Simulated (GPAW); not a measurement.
Wanted: an ASE script for a GPAW 26.7.0 run.

- Task: single point
- Functional: LDA
- Potentials or basis: the program's PAW data sets (release 1.2.1) made for this functional
- Cutoff: 800 eV
- Basis: pw
- k mesh: 7 × 7 × 4
- Occupations: gaussian, width 0.05 eV
- Spin: collinear spin, zero start
- Starting moments: [0.0, 0.0, 0.0, 0.0] μB
- Hubbard terms: Ta d U = 6 eV
- Maxiter: 150

The structure of TaN lies in POSCAR:

```
TaN
1.0
    3.0480018425      0.0000000000      0.0000000000
   -1.5240009213      2.6396470264      0.0000000000
    0.0000000000      0.0000000000      4.9179997800
Ta N
2 2
Direct
    0.0000000000      0.0000000000      0.0000000000
    0.0000000000      0.0000000000      0.5000000000
    0.3333333333      0.6666666667      0.2500000000
    0.6666666667      0.3333333333      0.7500000000
```

These files were run (other wordings do the same):

run.py

```python
from ase.dft.bandgap import bandgap
from ase.io import read, write
from ase.units import GPa
from gpaw import GPAW, PW

atoms = read('POSCAR')
atoms.set_initial_magnetic_moments([0.0, 0.0, 0.0, 0.0])

calc = GPAW(mode=PW(800),
            xc='LDA',
            kpts={'size': (7, 7, 4), 'gamma': True},
            occupations={'name': 'methfessel-paxton', 'order': 0, 'width': 0.05},
            setups={'Ta': ':d,6.0'},
            spinpol=True,
            nbands=34,
            convergence={'density': 1e-05, 'energy': 1e-05},
            maxiter=150,
            txt='gpaw.txt')
atoms.calc = calc
energy = atoms.get_potential_energy()
forces = atoms.get_forces()
stress = atoms.get_stress()
calc.write('gs.gpw')
write('result.traj', atoms)
print(f'Energy: {energy:.6f} eV')
print('Forces (eV/A):')
print(forces.round(4))
print('Stress (GPa):', (stress / GPa).round(3))
print('Moments:', calc.get_magnetic_moments().round(3))
print('Fermi level:', round(calc.get_fermi_level(), 4), 'eV')
print(f'Gap: {bandgap(calc)[0]:.4f} eV, direct: {bandgap(calc, direct=True)[0]:.4f} eV')
```

Potentials or basis: the program's PAW data sets (release 1.2.1) made for this functional, pw.

Command:

```sh
$ OMP_NUM_THREADS=1 python run.py
```

It gave:

```yaml
Pressure: 57.7 GPa
Band_gap_on_the_k_mesh: none (metal or under the smearing width)
Net_moment: 0.00 μB per cell
```

Caveat: the pressure on the cell as given is tens of GPa.

Run time: 87 s on 1 thread of Arm Neoverse V2, on a shared host, peak memory 0.24 GiB.
